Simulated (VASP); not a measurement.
**BN: single point with LDA**

BN:

```
B N
1.0
     0.00000    1.73637    1.73637
     1.73637    0.00000    1.73637
     1.73637    1.73637    0.00000
B N
1 1
Direct
  0.00000 0.00000 0.00000
  0.25000 0.25000 0.25000
```

The cell isn't the ideal one: a relaxed cell with its volume scaled by 0.91.

- Program: VASP 6.6.1
- Task: single point
- Functional: LDA
- Potentials or basis: VASP PAW LDA potentials, release 64 (B, N)
- Cutoff: 520 eV
- k mesh: 14 × 14 × 14
- Occupations: gaussian, width 0.02 eV
- Spin: no spin polarisation
- Further INCAR settings: ALGO = Fast; EDIFF = 1e-07; NBANDS = 11

The pressure is 44.9 GPa. The band gap on the k mesh is 4.48 eV, indirect (least direct gap 9.25 eV).

Levels at points of the mesh, in eV from the valence-band top:
```tsv
k point	band 1	band 2	band 3	band 4	band 5	band 6	band 7	band 8
(0.00, 0.00, 0.00)	-21.50	0.00	0.00	0.00	9.25	9.25	9.25	12.47
(0.50, 0.00, 0.00)	-16.63	-11.87	-2.19	-2.19	11.22	11.22	11.84	16.24
(0.50, 0.50, 0.00)	-15.08	-9.71	-5.55	-5.55	4.48	9.82	19.61	19.61
```

It took 10 s on 1 thread of AMD EPYC 7R13 Processor (Zen 3) (shared host), peak memory 0.08 GiB.

Caveat: the pressure on the cell as given is tens of GPa. A k mesh can miss the band edges.
